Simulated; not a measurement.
Input of a run:

Contents of input.yaml:

```yaml
crystal:
  lattice:
    - [1.654122, -2.341613, 0.0]
    - [1.654122, 2.341613, 0.0]
    - [0.0, 0.0, 4.162423]
  atoms:
    - { symbol: Ta, position: [0.5, 0.5, 0.5] }
    - { symbol: Ru, position: [0.0, 0.0, 0.0] }
kpoints:
  mp_grid: { grid: [10, 10, 7] }
  band_path:
    path:
      - [0.0, 0.0, 0.0]
      - [0.374751232, 0.374751232, 0.0]
      - [0.0, 0.5, 0.0]
      - [0.0, 0.5, 0.5]
      - [0.374751232, 0.374751232, 0.5]
      - [0.0, 0.0, 0.5]
      - [0.0, 0.0, 0.0]
      - [-0.5, 0.5, 0.0]
    npoints: 10
scf:
  occupations: { method: fermi_dirac, width: 0.05 }
hamiltonian:
  xc: lda
  pseudopotentials: { kind: all_electron, lapw: { basis_error: 0.001 } }
output:
  forces: true
  stress: true
  eigenvalues: true
```

Potentials or basis: all-electron LAPW, scalar-relativistic.

Launch:

```sh
$ dft run input.yaml --threads 1 --pin off --max-ram 3072MiB --backend cpu --events-out ev --progress --plain --runs-dir out
```

(1) What does it give for the band gap along the path?

(2) Predict the pressure.

Answers

(1) none (metal or under the smearing width).

(2) -13.9 GPa.

Caveat: spin-orbit coupling is left out, which moves the levels of the heavy elements.

Cost: a run of the LDA band structure behind this (2 atoms in its input) took 84 s on one thread of Intel Xeon Platinum 8259CL (Skylake/Cascade Lake), with a peak memory of 0.72 GiB. The host was shared, and the program was a development build.
